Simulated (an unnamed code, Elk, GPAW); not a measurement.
# Equation of state of Ti3Si under PBEsol

```
CELL_PARAMETERS angstrom
0.00000 3.14436 3.14436
3.14436 0.00000 3.14436
3.14436 3.14436 0.00000
ATOMIC_POSITIONS crystal
Ti 0.00000 0.00000 0.00000
Ti 0.25000 0.25000 0.25000
Ti 0.75000 0.75000 0.75000
Si 0.50000 0.50000 0.50000
```

The cell comes from a database or a generator and needn't be the stable form of this composition.

The cell was scaled at fixed shape and fractions and run with Elk, all-electron APW+lo, large basis; PBEsol, k mesh 7 × 7 × 7 on the cell of 4 atoms, fermi-dirac occupations of 0.05 eV, no spin polarisation, no spin-orbit coupling. Energies are those that the program minimises, any entropy of the smearing included. For a metal such a mesh isn't converged to the digits shown.

| V (Å³/atom) | energy over the lowest row (meV/atom) |
| --- | --- |
| 14.6114 | 3.91 |
| 14.9223 | 0.00 |
| 15.2332 | 1.90 |
| 15.5441 | 9.08 |
| 15.8550 | ? |
| 16.1658 | 37.23 |
| 16.4767 | 57.31 |

Fit the third-order Birch-Murnaghan form, give V0, B0 and B′, and predict the energy left open.

With y = (V0/V)^(2/3), E = E0 + (9 V0 B0/16) [(y - 1)³ B′ + (y - 1)² (6 - 4y)]. Least squares through the rows shown give V0 = 14.9709 Å³/atom, E0 = -0.08 meV, B0 = 142.4 GPa (1 eV/Å³ = 160.218 GPa) and B′ = 3.97, with a largest miss of 0.01 meV. At V = 15.8550 the form with these constants gives 21.01 meV; the run gave 21.01 meV an atom. Other set-ups at this level, from all their volumes (Å³/atom, GPa): GPAW, PAW data sets generated for this functional: V0 15.044, B0 141.5; the unnamed code, all-electron LAPW, scalar-relativistic: V0 14.968, B0 141.9.

Wall time of the runs with 4 atoms in the input: PBEsol equation of state in the unnamed code, 56 s on 2 threads of Arm Neoverse V2. The hosts were shared, and the unnamed code was a development build.
